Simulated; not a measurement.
# Ba3MgNb2O9: Field gradients at the nuclei

The cell is an entry of the Crystallography Open Database (COD) whose atoms were relaxed with PBE, the cell held.

```
Ba Mg Nb O
1.0
     5.77400    0.00000    0.00000
    -2.88700    5.00043    0.00000
     0.00000    0.00000    7.08680
Ba Mg Nb O
3 1 2 9
Direct
  0.33333 0.66667 0.66688
  0.66667 0.33333 0.33312
  0.00000 0.00000 0.00000
  0.00000 0.00000 0.50000
  0.33333 0.66667 0.17908
  0.66667 0.33333 0.82092
  0.17115 0.82885 0.32618
  0.17115 0.34231 0.32618
  0.65769 0.82885 0.32618
  0.82885 0.17115 0.67382
  0.34231 0.17115 0.67382
  0.82885 0.65769 0.67382
  0.50000 0.00000 0.00000
  0.00000 0.50000 0.00000
  0.50000 0.50000 0.00000
```

Atom numbers follow the list; atoms alike are taken as one site, whose name carries the number of the first.

Method: Kohn–Sham DFT, r2SCAN, plane waves and PAW, scalar-relativistic, 500 eV cutoff, Γ-centred 4×4×3 k-points, Fermi–Dirac smearing 0.02 eV.

C_Q = eQV_zz/h, which is 24.18 MHz for Q = 1 b and V_zz = 10²¹ V/m²; η = (V_xx − V_yy)/V_zz.

Ba-135: I = 3/2, Q = 153.0 mb; Mg-25: I = 5/2, Q = 199.4 mb; ⁹³Nb: I = 9/2, Q = -320.0 mb; ¹⁷O: I = 5/2, Q = -25.58 mb. Q values from Pyykkö, Mol. Phys. 116, 1328 (2018).

```
site  atoms (order as listed)                                                           first shell  V_xx, V_yy, V_zz (10²¹ V/m²)     η  C_Q (MHz)
 Ba1                     1, 2                                                   12 O at 2.89–2.91 Å            -0.18, -0.18, 0.35  0.00       1.31
 Ba3                        3                                                   12 O at 2.88–2.89 Å             0.14, 0.14, -0.28  0.00      -1.02
  Mg                        4                                                         6 O at 2.11 Å           0.056, 0.056, -0.11  0.00     -0.536
  Nb                     5, 6                                                    6 O at 1.93–2.09 Å            -0.46, -0.46, 0.91  0.00      -7.05
  O7      7, 8, 9, 10, 11, 12  1 Nb at 1.93 Å, 1 Mg at 2.11 Å, angle 177°; also 4 Ba at 2.88–2.91 Å           -0.013, -0.46, 0.47  0.94     -0.290
 O13               13, 14, 15                       2 Nb at 2.09 Å, angle 180°; also 4 Ba at 2.89 Å            -0.89, -0.95, 1.85  0.03      -1.14
```

An axis of threefold or higher order runs through Ba1, Ba3, Mg and Nb, so V_zz lies along it and η is zero.

Without spin–orbit coupling (the program notes it for Ba and Nb) the gradients can shift by some per cent, and by up to a factor of two, as the program warns. The database positions were far from equilibrium, so the relaxed structure may not be the compound's real one. Where η is near 1 the sign of V_zz means little.

Hardware: 1 thread of Arm Neoverse V1 (aarch64; 8 cores open to the job, memory cap 2.5 GiB, no GPU), a shared host with a load of 0.7 a core. Wall time 35 s, CPU time 35 s, peak memory 1 GiB.
